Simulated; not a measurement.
**NbRh: what symmetry allows forces and stress to be**

```
CELL_PARAMETERS angstrom
2.84200 0.00000 0.00000
0.00000 2.84200 0.00000
0.00000 0.00000 3.80900
ATOMIC_POSITIONS crystal
Nb 0.00000 0.00000 0.01181
Rh 0.50000 0.50000 0.50000
```

Theory: DFT PBE, scalar-relativistic, plane waves, PAW.

Cutoff 420 eV; k points 14×14×10 on the computed 2-atom cell (Γ-centred); Gaussian smearing, width 0.10 eV; no spin polarisation.

This distorted cell has space group P4mm, with 8 operations.

Problem. Without a calculation: in which directions can each atom feel a force?

Solution. A force must be left unchanged by every operation that keeps its atom in place, so it lies in the space that those operations leave fixed. Atoms that the group maps onto each other feel forces of one size.
| atom | site symmetry | operations at the site | equivalent to atom | allowed force (Cartesian) |
| --- | --- | --- | --- | --- |
| Nb1 | 4mm | 8 | 1 | along (0.00, 0.00, 1.00) |
| Rh2 | 4mm | 8 | 2 | along (0.00, 0.00, 1.00) |

That leaves 2 independent force components of 6, tied by 1 condition that the forces sum to zero, so 1 remains. A relaxation in this cell that keeps the symmetry moves the atoms in these directions alone.

Problem. And the stress tensor?

Solution. It must be invariant under the point group, which leaves 2 independent components: yz, xz, xy vanish; xx = yy.

Problem. Do the computed values obey this?

Solution. Yes. Forces (eV/Å):
```
Nb1  0.000  0.000 -0.427
Rh2  0.000  0.000  0.427
```

Stress (GPa, compression positive, xx yy zz yz xz xy): 7.29 7.29 8.82 0.00 0.00 0.00. The program imposes the same operations on density, forces and stress, so this confirms the analysis and is no independent test of the calculation.

Timing: the PBE single point behind this (2 atoms in its input) needed 7.3 s (wall time) on one thread (processor not recorded). The command was `dft run input.yaml --threads 1 --pin off --max-ram 1331MiB --backend cpu --events-out ev --progress --plain --runs-dir out`. The program was a development build.
